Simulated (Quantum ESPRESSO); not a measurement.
## SrGeO3: single point with PBE

Crystal: SrGeO3.

```
Sr Ge O
1.0
     3.85681    0.00000    0.00000
     0.00000    3.85681    0.00000
     0.00000    0.00000    3.85681
Sr Ge O
1 1 3
Direct
  0.99800 0.00813 0.00210
  0.49735 0.50428 0.48956
  0.00107 0.48431 0.49943
  0.49954 0.98210 0.50072
  0.50891 0.50216 0.00979
```

The cell comes from a database or a generator and needn't be the stable form of this composition.

The cell isn't the ideal one: atoms moved at random, drawn with an rms of 0.05 Å.

| Quantity | Value |
| --- | --- |
| Program | Quantum ESPRESSO 7.5 |
| Task | single point |
| Functional | PBE |
| Potentials or basis | SSSP 1.3 efficiency PBE |
| Cutoff | 748 eV |
| Density cutoff | 5987 eV |
| k mesh | 7 × 7 × 7 |
| Occupations | fermi-dirac, width 0.05 eV |
| Spin | no spin polarisation |
| Mixing beta | 0.5 |
| Most SCF iterations | 120 |
| SCF threshold | 1e-09 Ry |

```json
{"Pressure": "0.9 GPa", "Largest force": "1.027 eV/Å", "Band gap on the k mesh": "none (metal or under the smearing width)"}
```

Forces on the atoms (eV/Å):
```
Sr   0.022 -0.178 -0.132
Ge   0.091 -0.546  0.675
O    0.007 -0.015  0.158
O    0.005  1.016  0.152
O   -0.125 -0.277 -0.853
```

Stress tensor (GPa, compression positive):
```
-0.39 -0.04  0.01
-0.04  1.74  0.35
 0.01  0.35  1.50
```

Levels at points of the mesh, in eV from the Fermi level:
```
           k point  band 18  band 19  band 20  band 21  band 22  band 23  band 24  band 25
(0.00, 0.00, 0.00)    -1.31    -0.90    -0.84    -0.83    -0.19     5.55     5.57     6.93
```

Run time: 4.4 min on 1 thread of Arm Neoverse V1, on a shared host, peak memory 0.45 GiB.
